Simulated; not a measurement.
The calculation used an electronic-structure code, DFT PBE, scalar-relativistic, plane waves, PAW. Settings: cutoff 420 eV, Γ-centred meshes no coarser than 0.19 Å⁻¹ for metals and 0.3 Å⁻¹ for insulators (2π included), Gaussian smearing.

These are static lattice energies at zero pressure. Only the structures computed here compete, so a lower one can exist. For metals, differences of a few meV/atom aren't resolved. Spin–orbit coupling is left out. No run is spin-polarised.

5 distinct structures were compared, and only named types are asked about.

Problem. Which is lower for Mo₃Os, the Ni3Sn (D0_19) or the TiAl3 (D0_22) structure, and by how much?

Solution. The TiAl3 (D0_22) structure, by 23 meV/atom. It takes 15.5 Å³/atom against 15.5.

Problem. Which is lower for Mo₃Os, the TiAl3 (D0_22) or the Na3As structure, and by how much?

Solution. The TiAl3 (D0_22) structure, by 154 meV/atom. It takes 15.5 Å³/atom against 16.5.

Problem. Which is lower for Mo₃Os, the Ni3Sn (D0_19) or the A15 structure, and by how much?

Solution. The A15 structure, by 245 meV/atom. It takes 15.5 Å³/atom against 15.5.

Time and hardware: 7 of the runs behind this (PBE cell relaxation) needed 2.9 s to 4.4 min of wall time each (median 65 s), on 1 to 4 threads of various Intel Xeon processors (where recorded). Some hosts were shared with other jobs. The program was a development build.
